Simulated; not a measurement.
# GaAs (Imm2): a series of runs

The runs below take GaAs through single point, with PBE.

All numbers are computed with an electronic-structure code; they aren't measurements. Logs are shortened: lines on timing, memory, paths and dates and some standing lists are left out, and cuts for length are marked.

## 1. The crystal as given

The structure is orthorhombic, space group Imm2 (No. 44). Conventional cell: a = 4.956 Å, b = 5.263 Å, c = 2.970 Å, α = 90.00°, β = 90.00°, γ = 90.00°. As (site symmetry mm2) has 4 Ga at 2.67 to 2.69 Å and 2 As at 2.97 Å as nearest neighbours. Ga (site symmetry mm2) is surrounded by 4 As at 2.67 to 2.69 Å and 2 Ga at 2.97 Å.

Measurements of this composition are mostly on another form, of space group No. 216.

## 2. Single point, PBE

input.yaml

```yaml
crystal:
  lattice:
    - [-2.47805, 2.631704, 1.484833]
    - [2.47805, -2.631704, 1.484833]
    - [2.47805, 2.631704, -1.484833]
  atoms:
    - { symbol: As, position: [0.952416, 0.952416, 0.0] }
    - { symbol: Ga, position: [0.602063, 0.102063, 0.5] }
hamiltonian:
  xc: pbe
  pseudopotentials: { kind: paw }
kpoints:
  mp_grid: { grid: [10, 10, 10] }
scf:
  occupations: { method: gaussian, width: 0.021 }
output:
  forces: true
  stress: true
  eigenvalues: true
  write_density: true
  write_potential: true
  elf: true
  volumetric_format: npy
```

Potentials or basis: built-in PAW.

On the command line:

```
dft run input.yaml --threads 2 --pin off --max-ram 5632MiB --backend cpu --events-out ev --progress --plain --runs-dir out
```

Output:

```text
Warning: RAYON_NUM_THREADS=2 ignored (pool sized by the plan → 2); use --threads N
Engine: dft, x86_64-unknown-linux-gnu
Pseudopotentials: kind: paw
Pseudopotential: As, paw, valence charge 15, recommended cutoff 420 eV (normal), As.paw
Pseudopotential: Ga, paw, valence charge 13, recommended cutoff 420 eV (normal), Ga.paw
Functional definition: PBE
  parameter kappa = 0.804
  parameter beta = 0.06672455060314922
  exchange = pbe_x(kappa = kappa, mu = beta*pi^2/3)
  correlation = pbe_c(beta = beta)
Crystal: 2 atoms, lattice volume = 38.733 Å³
Basis set: ecut = 420 eV, 777 PW (Γ), exchange–correlation on 54×54×54 points (8 copies of the dense FFT grid, shifted against one another)
Bands: 18, of which v1, the nominal top of the filled ones, is band 14 counted from 1 (13 counted from 0)
Symmetry: 4 space group operations
Space group: Imm2 (ITA 44), of the structure as read, at distance tolerance 3.4e-5 Å
k-points: 171 of 1000 (time reversal used)
Non-local potential: As, projectors of the file, l = 0: 2, l = 1: 2, l = 2: 3, l = 3: 1
Non-local potential: Ga, projectors of the file, l = 0: 2, l = 1: 2, l = 2: 3, l = 3: 1
PAW form: soft (Blöchl's): semilocal exchange-correlation on the pseudo side does not see the compensation charge
PAW one-centre angular grid: As, 590 points (default); XC on 64 Gauss nodes
PAW one-centre angular grid: Ga, 590 points (default); XC on 64 Gauss nodes
Initial density: superposition of atomic densities (neutral atoms: chi_scale 0, normalization atom), corrected by the library's trained network
Initial wavefunctions: pseudopotential atomic-orbital guess
Functional: x = pbe(κ = 0.804, μ = 0.2195149727645171), c = pbe(β = 0.06672455060314922)
SCF iter   1: F=—  HF=-8639.132238 eV  |F-HF|=—  |Δ(HF+E_count)|=         —  Δρ=1.98e-3  dr2=1.82e-3  ethr=1.77e-3  ⟨swp⟩=6.0  Hψ=14280  notcnv=0
preconditioner: auto → Kerker (q_TF=auto, 2.585 Å⁻¹)  [metal: Δε(μ)=0.002 eV  Ē_g=15.128 eV  σ=0.021 eV  W_gap=0.06  n_scr=16 (ndim 8)  ℏωp=25.3 eV  f_vac=0.000  D(μ)=1.88/eV (n_scr^D=16)]
SCF iter   2: F=—  HF=-8639.131565 eV  |F-HF|=—  |Δ(HF+E_count)|=   6.73e-4  Δρ=1.21e-3  dr2=6.53e-4  ethr=6.49e-6  ⟨swp⟩=1.9  Hψ=5085  notcnv=0  defer=4
SCF iter   3: F=—  HF=-8639.131465 eV  |F-HF|=—  |Δ(HF+E_count)|=   1.01e-4  Δρ=2.20e-4  dr2=1.71e-5  ethr=2.33e-6  ⟨swp⟩=2.0  Hψ=3878  notcnv=0  defer=4
SCF iter   4: F=—  HF=-8639.131448 eV  |F-HF|=—  |Δ(HF+E_count)|=   1.70e-5  Δρ=1.20e-4  dr2=4.86e-6  ethr=6.12e-8  ⟨swp⟩=2.0  Hψ=5409  notcnv=0  defer=4
SCF iter   5: F=—  HF=-8639.131448 eV  |F-HF|=—  |Δ(HF+E_count)|=   9.36e-7  Δρ=5.68e-5  dr2=8.93e-7  ethr=1.73e-8  ⟨swp⟩=2.2  Hψ=4620  notcnv=0  defer=4
SCF iter   6: F=—  HF=-8639.131449 eV  |F-HF|=—  |Δ(HF+E_count)|=   2.54e-7  Δρ=1.67e-5  dr2=6.86e-8  ethr=3.57e-10  ⟨swp⟩=6.5  Hψ=20047  notcnv=0
SCF iter   7: F=-8639.131449 eV  HF=-8639.131449 eV  |F-HF|=3.55e-9  |Δ(HF+E_count)|=   5.73e-8  Δρ=5.82e-6  dr2=8.70e-9  ethr=2.45e-10  ⟨swp⟩=7.5  Hψ=17839  notcnv=0
SCF 1 converged in 7 iterations: F = -8639.131449 eV  dr2 = 8.70e-9
SCF converged after 7 iterations
Free energy (F): -8639.131449 eV
Harris-Foulkes:  -8639.131449 eV  (|F-HF|=3.55e-9)
Internal energy: -8639.130988 eV  (E = F + TS)
E sigma→0 (E₀):  -8639.131218 eV
Entropy (-TS):   -0.000461 eV (-0.231 meV/atom)
Fermi energy:    10.592963 eV
--- Per-component energies (eV) ---
  E_band       = -252.974691
  E_kinetic    = 217.255543
  E_local      = -3344.682074  (includes V_loc(G=0)·N_el)
  E_nonlocal   = -247.280103
  E_hartree    = 1717.310961
  E_xc         = -148.301267
  E_vxc        = -137.091744  (∫ρ·V_xc dr)
  E_paw        = -3821.950405  (= ΣΔE_a)
  E_vpaw       = -175.798801  (= ΣTr[D̂ρ^β])
  E_aug_tail   = -0.000102  (compensation charges beyond the density's cutoff)
  E_ewald      = -3011.483541
  E_smearing   = -0.000461  (= −TS)
  E_closure    = -0.000000  (closes the sum)
  Σ components = -8639.131449   (vs F -8639.131449, Δ=0.00e0)
--- Forces (eV/Å), atoms counted from 1 ---
  atom   1  As     0.00000000    -0.00000000    -0.00768184
  atom   2  Ga     0.00000000     0.00000000     0.00768147
  max |Σ_I F_I| component: 3.72e-7 eV/Å
--- Stress (GPa, compression-positive) ---
        0.469108       0.000000      -0.000000
        0.000000      -0.817337      -0.000000
       -0.000000      -0.000000       0.104224
  P = ⅓ Tr σ = -0.0813 GPa (-0.813 kbar)
--- Band table (eV; the first three rows and the last of 171) ---
  k-point 0: bands = ["-25.1711", "-25.1404", "-25.1272", "-25.1018", "-25.0993", "-4.4543", "-4.3061", "-4.2966", "-4.2676", "-4.2500", "-2.8138", "7.5698", "8.3111", "8.6666", "14.5889", "14.8874", "18.2270", "19.2014"]
  k-point 1: bands = ["-25.1711", "-25.1404", "-25.1271", "-25.1019", "-25.0991", "-4.4519", "-4.3039", "-4.2998", "-4.2675", "-4.2494", "-2.7217", "6.3827", "8.6063", "9.4687", "14.8027", "15.0660", "17.4738", "18.6293"]
  k-point 2: bands = ["-25.1711", "-25.1403", "-25.1270", "-25.1020", "-25.0986", "-4.4466", "-4.3082", "-4.2979", "-4.2677", "-4.2475", "-2.4521", "4.8583", "8.9223", "10.4994", "14.5580", "15.8267", "16.5822", "17.7835"]
  k-point 170: bands = ["-25.1711", "-25.1397", "-25.1263", "-25.1035", "-25.0956", "-4.4831", "-4.4373", "-4.2568", "-4.2456", "-4.2375", "-0.0885", "4.7077", "4.9491", "5.2169", "13.4357", "16.8168", "21.3228", "21.7089"]
```

Run time: 4 s. Hardware: 2 threads of Intel Xeon 6975P-C (Granite Rapids), shared host; peak memory 0.49 GiB.

What came out:

```yaml
Free_energy: -8639.1314 eV
Pressure: -0.1 GPa
Largest_force: 0.008 eV/Å
Band_gap_on_the_k_mesh: none (metal or under the smearing width)
```

Forces in eV/Å, atoms in the order of the input:
```
As   0.000  0.000 -0.008
Ga   0.000  0.000  0.008
```

Stress tensor (GPa, compression positive):
```
 0.47  0.00  0.00
 0.00 -0.82  0.00
 0.00  0.00  0.10
```

Levels at points of the mesh, in eV from the Fermi level:
```csv
k point,band 12,band 13,band 14,band 15,band 16,band 17
"(0.00, 0.00, 0.00)",-3.02,-2.28,-1.93,4.00,4.29,7.63
"(0.00, 0.00, -0.50)",-8.61,-0.36,2.01,2.78,2.97,4.10
"(0.00, -0.50, 0.00)",-5.73,-2.68,-2.05,-1.89,3.33,4.29
"(0.00, -0.50, -0.50)",-6.20,-1.95,-1.33,-0.83,2.15,3.43
"(-0.50, -0.50, -0.50)",-5.89,-5.64,-5.38,2.84,6.22,10.73
```

## 3. Single point, PBE

Changes to input.yaml since step 2:

```diff
@@ -14,3 +14,3 @@
 scf:
-  occupations: { method: gaussian, width: 0.021 }
+  occupations: { method: gaussian, width: 0.022 }
 output:
@@ -19,5 +19 @@
   eigenvalues: true
-  write_density: true
-  write_potential: true
-  elf: true
-  volumetric_format: npy
```

Potentials or basis: built-in PAW.

On the command line:

```
dft run input.yaml --threads 2 --pin off --max-ram 5632MiB --backend cpu --events-out ev --progress --plain --runs-dir out
```

Output:

```text
Warning: RAYON_NUM_THREADS=2 ignored (pool sized by the plan → 2); use --threads N
[... 9 set-up lines as earlier in the session ...]
Crystal: 2 atoms, lattice volume = 38.733 Å³
Basis set: ecut = 420 eV, 777 PW (Γ), exchange–correlation on 54×54×54 points (8 copies of the dense FFT grid, shifted against one another)
Bands: 18, of which v1, the nominal top of the filled ones, is band 14 counted from 1 (13 counted from 0)
[... 2 set-up lines as earlier in the session ...]
k-points: 171 of 1000 (time reversal used)
[... 8 set-up lines as earlier in the session ...]
SCF iter   1: F=—  HF=-8639.132259 eV  |F-HF|=—  |Δ(HF+E_count)|=         —  Δρ=1.97e-3  dr2=1.80e-3  ethr=1.77e-3  ⟨swp⟩=6.0  Hψ=14297  notcnv=0
preconditioner: auto → Kerker (q_TF=auto, 2.585 Å⁻¹)  [metal: Δε(μ)=0.002 eV  Ē_g=15.128 eV  σ=0.022 eV  W_gap=0.06  n_scr=16 (ndim 8)  ℏωp=25.3 eV  f_vac=0.000  D(μ)=1.88/eV (n_scr^D=16)]
SCF iter   2: F=—  HF=-8639.131588 eV  |F-HF|=—  |Δ(HF+E_count)|=   6.71e-4  Δρ=1.21e-3  dr2=6.52e-4  ethr=6.43e-6  ⟨swp⟩=1.8  Hψ=5024  notcnv=0  defer=4
SCF iter   3: F=—  HF=-8639.131487 eV  |F-HF|=—  |Δ(HF+E_count)|=   1.01e-4  Δρ=2.20e-4  dr2=1.68e-5  ethr=2.33e-6  ⟨swp⟩=2.0  Hψ=3866  notcnv=0  defer=4
SCF iter   4: F=—  HF=-8639.131470 eV  |F-HF|=—  |Δ(HF+E_count)|=   1.68e-5  Δρ=1.20e-4  dr2=4.78e-6  ethr=5.98e-8  ⟨swp⟩=2.0  Hψ=5409  notcnv=0  defer=4
SCF iter   5: F=—  HF=-8639.131471 eV  |F-HF|=—  |Δ(HF+E_count)|=   9.90e-7  Δρ=5.73e-5  dr2=9.03e-7  ethr=1.71e-8  ⟨swp⟩=2.1  Hψ=4607  notcnv=0  defer=4
SCF iter   6: F=—  HF=-8639.131471 eV  |F-HF|=—  |Δ(HF+E_count)|=   2.65e-7  Δρ=1.73e-5  dr2=7.31e-8  ethr=3.57e-10  ⟨swp⟩=3.6  Hψ=13514  notcnv=0
SCF iter   7: F=-8639.131471 eV  HF=-8639.131471 eV  |F-HF|=4.50e-9  |Δ(HF+E_count)|=   6.48e-8  Δρ=5.84e-6  dr2=8.71e-9  ethr=2.61e-10  ⟨swp⟩=4.5  Hψ=11248  notcnv=0
SCF 1 converged in 7 iterations: F = -8639.131471 eV  dr2 = 8.71e-9
SCF converged after 7 iterations
Free energy (F): -8639.131471 eV
Harris-Foulkes:  -8639.131471 eV  (|F-HF|=4.50e-9)
Internal energy: -8639.130972 eV  (E = F + TS)
E sigma→0 (E₀):  -8639.131221 eV
Entropy (-TS):   -0.000499 eV (-0.250 meV/atom)
Fermi energy:    10.592793 eV
--- Per-component energies (eV) ---
  E_band       = -252.974984
  E_kinetic    = 217.255470
  E_local      = -3344.681968  (includes V_loc(G=0)·N_el)
  E_nonlocal   = -247.279736
  E_hartree    = 1717.310970
  E_xc         = -148.301068
  E_vxc        = -137.091522  (∫ρ·V_xc dr)
  E_paw        = -3821.950997  (= ΣΔE_a)
  E_vpaw       = -175.799820  (= ΣTr[D̂ρ^β])
  E_aug_tail   = -0.000102  (compensation charges beyond the density's cutoff)
  E_ewald      = -3011.483541
  E_smearing   = -0.000499  (= −TS)
  E_closure    = -0.000000  (closes the sum)
  Σ components = -8639.131471   (vs F -8639.131471, Δ=0.00e0)
--- Forces (eV/Å), atoms counted from 1 ---
  atom   1  As     0.00000000    -0.00000000    -0.00792872
  atom   2  Ga     0.00000000     0.00000000     0.00792845
  max |Σ_I F_I| component: 2.63e-7 eV/Å
--- Stress (GPa, compression-positive) ---
        0.471765       0.000000      -0.000000
        0.000000      -0.820356      -0.000000
       -0.000000      -0.000000       0.102028
  P = ⅓ Tr σ = -0.0822 GPa (-0.822 kbar)
--- Band table (eV; the first three rows and the last of 171) ---
  k-point 0: bands = ["-25.1711", "-25.1404", "-25.1272", "-25.1018", "-25.0993", "-4.4543", "-4.3062", "-4.2966", "-4.2677", "-4.2500", "-2.8138", "7.5698", "8.3111", "8.6666", "14.5889", "14.8874", "18.2270", "19.2013"]
  k-point 1: bands = ["-25.1711", "-25.1404", "-25.1271", "-25.1019", "-25.0991", "-4.4519", "-4.3039", "-4.2998", "-4.2675", "-4.2494", "-2.7217", "6.3827", "8.6063", "9.4687", "14.8027", "15.0660", "17.4738", "18.6293"]
  k-point 2: bands = ["-25.1711", "-25.1403", "-25.1270", "-25.1020", "-25.0987", "-4.4466", "-4.3083", "-4.2980", "-4.2677", "-4.2475", "-2.4521", "4.8583", "8.9223", "10.4994", "14.5580", "15.8267", "16.5822", "17.7835"]
  k-point 170: bands = ["-25.1711", "-25.1397", "-25.1263", "-25.1035", "-25.0956", "-4.4831", "-4.4373", "-4.2568", "-4.2456", "-4.2375", "-0.0885", "4.7077", "4.9491", "5.2169", "13.4357", "16.8168", "21.3228", "21.7089"]
```

It took 3 s on 2 threads of Intel Xeon 6975P-C (Granite Rapids), shared host; peak memory 0.48 GiB.

What came out:

* Free energy: -8639.1315 eV
* Pressure: -0.1 GPa
* Largest force: 0.008 eV/Å
* Band gap on the k mesh: none (metal or under the smearing width)

Forces in eV/Å, atoms in the order of the input:
```
As   0.000  0.000 -0.008
Ga   0.000  0.000  0.008
```

Levels at points of the mesh, in eV from the Fermi level:
```
              k point  band 12  band 13  band 14  band 15  band 16  band 17
   (0.00, 0.00, 0.00)    -3.02    -2.28    -1.93     4.00     4.29     7.63
  (0.00, 0.00, -0.50)    -8.61    -0.36     2.01     2.78     2.97     4.10
  (0.00, -0.50, 0.00)    -5.73    -2.68    -2.05    -1.89     3.33     4.29
 (0.00, -0.50, -0.50)    -6.20    -1.95    -1.33    -0.83     2.15     3.43
(-0.50, -0.50, -0.50)    -5.89    -5.64    -5.38     2.84     6.22    10.73
```

## 4. Single point, PBE

Changes to input.yaml since step 3:

```diff
@@ -14,3 +14,3 @@
 scf:
-  occupations: { method: gaussian, width: 0.022 }
+  occupations: { method: gaussian, width: 0.023 }
 output:
```

On the command line:

```
dft run input.yaml --threads 2 --pin off --max-ram 5632MiB --backend cpu --events-out ev --progress --plain --runs-dir out
```

Run time: 3 s. Hardware: 2 threads of Intel Xeon 6975P-C (Granite Rapids), shared host; peak memory 0.48 GiB.

It converged, with:

```yaml
Free_energy: -8639.1315 eV
Pressure: -0.1 GPa
Largest_force: 0.008 eV/Å
Band_gap_on_the_k_mesh: none (metal or under the smearing width)
```

Forces in eV/Å, atoms in the order of the input:
```
As   0.000  0.000 -0.008
Ga   0.000  0.000  0.008
```

Stress tensor (GPa, compression positive):
```
 0.47  0.00  0.00
 0.00 -0.82  0.00
 0.00  0.00  0.10
```

Levels at points of the mesh, in eV from the Fermi level:
```
              k point  band 11  band 12  band 13  band 14  band 15  band 16  band 17  band 18
   (0.00, 0.00, 0.00)   -13.41    -3.02    -2.28    -1.93     4.00     4.29     7.63     8.61
  (0.00, 0.00, -0.50)   -11.94    -8.61    -0.36     2.01     2.78     2.97     4.10     8.17
  (0.00, -0.50, 0.00)    -9.70    -5.73    -2.68    -2.05    -1.89     3.33     4.29     7.00
 (0.00, -0.50, -0.50)    -9.84    -6.20    -1.95    -1.33    -0.83     2.15     3.43     4.92
(-0.50, -0.50, -0.50)   -10.68    -5.88    -5.64    -5.38     2.84     6.22    10.73    11.12
```

## 5. Summary

```tsv
smearing	gap on the mesh (eV)	pressure (GPa)	largest force (eV/Å)
gaussian 0.021 eV	none	-0.1	0.01
gaussian 0.022 eV	none	-0.1	0.01
gaussian 0.023 eV	none	-0.1	0.01
```

Alike in all rows: task single point; level PBE; potentials or basis built-in PAW; no spin polarisation; cell as given; k mesh 10 × 10 × 10; cutoff (eV) 420.

Every run on the cell as given and a fine mesh finds a metal.

Absolute energies hang on the potentials; compare differences alone.
